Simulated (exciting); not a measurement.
# TaS2 (P-3m1) in exciting: further runs, part 3 of 3

exciting sodium. Earlier steps stand in the parts before.

## (7) Equation of state, PBEsol, 18.98 Å³/atom

input.xml

```xml
<input>
  <title>TaS2</title>
  <structure speciespath="./" tshift="false">
    <crystal scale="6.3305825175">
      <basevect>0.999999999999 0.000000000000 0.000000000000</basevect>
      <basevect>-0.500000000000 0.866025403791 0.000000000000</basevect>
      <basevect>0.000000000000 0.000000000000 1.749253731342</basevect>
    </crystal>
    <species speciesfile="Ta.xml" rmt="2.3">
      <atom coord="0.000000000000 0.000000000000 0.000000000000"/>
    </species>
    <species speciesfile="S.xml" rmt="1.9">
      <atom coord="0.666666666700 0.333333333300 0.750000000000"/>
      <atom coord="0.333333333300 0.666666666700 0.250000000000"/>
    </species>
  </structure>
  <groundstate do="fromscratch" ngridk="4 4 3" rgkmax="7.5" gmaxvr="14" lmaxapw="10" lmaxmat="10" lmaxvr="8" xctype="GGA_PBE_SOL" stype="Fermi Dirac" swidth="0.00367493" nempty="16" ValenceRelativity="iora*" epsengy="1e-05" epspot="1e-05" maxscl="60" outputlevel="normal"/>
</input>
```

Started as:

```console
$ OMP_NUM_THREADS=1 exciting_smp
```

It converged, with:

```
Free energy                                       : -446776.3920 eV
Band gap on the k mesh                            : none (metal or under the smearing width)
All electrons inside the program's atomic spheres : Ta 70.19; S 13.62 (radii Ta 2.3, S 1.9 bohr)
Density of states at the Fermi level              : 1.23 states/eV per cell
```

Caveat: the k mesh is coarse (spacing up to 0.54 Å⁻¹), so the values aren't converged; the log's total energy holds no entropy term; the free energy is that total less TS from the occupations; this functional lacks dispersion, which binds the layers, so the pressure and a relaxed spacing across them are unreliable.

## (8) Equation of state, PBEsol, 19.36 Å³/atom (volume scaled by 1.02)

input.xml: that of step 7 with these lines changed.

```diff
@@ -3,6 +3,6 @@
   <structure speciespath="./" tshift="false">
-    <crystal scale="6.3305825175">
-      <basevect>0.999999999999 0.000000000000 0.000000000000</basevect>
-      <basevect>-0.500000000000 0.866025403791 0.000000000000</basevect>
-      <basevect>0.000000000000 0.000000000000 1.749253731342</basevect>
+    <crystal scale="6.3725081268">
+      <basevect>1.000000000001 0.000000000000 0.000000000000</basevect>
+      <basevect>-0.500000000000 0.866025403794 0.000000000000</basevect>
+      <basevect>0.000000000000 0.000000000000 1.749253731352</basevect>
     </crystal>
```

Started as:

```console
$ OMP_NUM_THREADS=1 exciting_smp
```

The run converged. Its results:

| Quantity | Value |
| --- | --- |
| Free energy | -446776.4171 eV |
| Band gap on the k mesh | none (metal or under the smearing width) |
| All electrons inside the program's atomic spheres | Ta 70.16; S 13.61 (radii Ta 2.3, S 1.9 bohr) |
| Density of states at the Fermi level | 1.23 states/eV per cell |

Caveat: the k mesh is coarse (spacing up to 0.54 Å⁻¹), so the values aren't converged; the log's total energy holds no entropy term; the free energy is that total less TS from the occupations; this functional lacks dispersion, which binds the layers, so the pressure and a relaxed spacing across them are unreliable.

## (9) Equation of state, PBEsol, 19.74 Å³/atom (volume scaled by 1.04)

input.xml: that of step 8 with these lines changed.

```diff
@@ -3,6 +3,6 @@
   <structure speciespath="./" tshift="false">
-    <crystal scale="6.3725081268">
-      <basevect>1.000000000001 0.000000000000 0.000000000000</basevect>
-      <basevect>-0.500000000000 0.866025403794 0.000000000000</basevect>
-      <basevect>0.000000000000 0.000000000000 1.749253731352</basevect>
+    <crystal scale="6.4138892093">
+      <basevect>0.999999999995 0.000000000000 0.000000000000</basevect>
+      <basevect>-0.499999999997 0.866025403779 0.000000000000</basevect>
+      <basevect>0.000000000000 0.000000000000 1.749253731337</basevect>
     </crystal>
```

Potentials or basis: all-electron LAPW+lo, shipped species files, valence relativity iora*.

Started as:

```console
$ OMP_NUM_THREADS=1 exciting_smp
```

Results (log left out):

```yaml
Free_energy: -446776.4216 eV
Band_gap_on_the_k_mesh: none (metal or under the smearing width)
All_electrons_inside_the_program's_atomic_spheres: Ta 70.13; S 13.59 (radii Ta 2.3, S 1.9 bohr)
Density_of_states_at_the_Fermi_level: 1.24 states/eV per cell
```

Caveat: the k mesh is coarse (spacing up to 0.53 Å⁻¹), so the values aren't converged; the log's total energy holds no entropy term; the free energy is that total less TS from the occupations; this functional lacks dispersion, which binds the layers, so the pressure and a relaxed spacing across them are unreliable.

## (10) Equation of state, PBEsol, 20.12 Å³/atom (volume scaled by 1.06)

input.xml: that of step 9 with these lines changed.

```diff
@@ -3,6 +3,6 @@
   <structure speciespath="./" tshift="false">
-    <crystal scale="6.4138892093">
-      <basevect>0.999999999995 0.000000000000 0.000000000000</basevect>
-      <basevect>-0.499999999997 0.866025403779 0.000000000000</basevect>
-      <basevect>0.000000000000 0.000000000000 1.749253731337</basevect>
+    <crystal scale="6.4547431082">
+      <basevect>1.000000000002 0.000000000000 0.000000000000</basevect>
+      <basevect>-0.500000000016 0.866025403787 0.000000000000</basevect>
+      <basevect>0.000000000000 0.000000000000 1.749253731356</basevect>
     </crystal>
```

Started as:

```console
$ OMP_NUM_THREADS=1 exciting_smp
```

Results (log left out):

```
Free energy                                       : -446776.4083 eV
Band gap on the k mesh                            : none (metal or under the smearing width)
All electrons inside the program's atomic spheres : Ta 70.10; S 13.58 (radii Ta 2.3, S 1.9 bohr)
Density of states at the Fermi level              : 1.24 states/eV per cell
```

Caveat: the k mesh is coarse (spacing up to 0.53 Å⁻¹), so the values aren't converged; the log's total energy holds no entropy term; the free energy is that total less TS from the occupations; this functional lacks dispersion, which binds the layers, so the pressure and a relaxed spacing across them are unreliable.

## (11) Equation of state, PBEsol

This step only gathers the single runs of the series.

What came out:

```
Equilibrium volume                        : 19.65 Å³/atom
Bulk modulus at fixed shape and positions : 132 GPa
Pressure derivative of the bulk modulus   : 4.4 (rough: it moves with the points fitted)
```

Energy against volume, from the lowest point:
```csv
volume (Å³/atom),energy (meV/atom)
17.845,80.78
18.225,48.29
18.605,24.96
18.984,9.87
19.364,1.49
19.744,0.00
20.123,4.41
```

Caveat: the k mesh is coarse (spacing up to 0.54 Å⁻¹), so the values aren't converged; the cell was scaled at fixed shape and fractional positions, which overstates the stiffness of a crystal with free parameters, most of all of layers and chains; this functional lacks dispersion, which binds the layers, so the pressure and a relaxed spacing across them are unreliable. Spin-orbit coupling is left out, which matters for the levels of Ta.
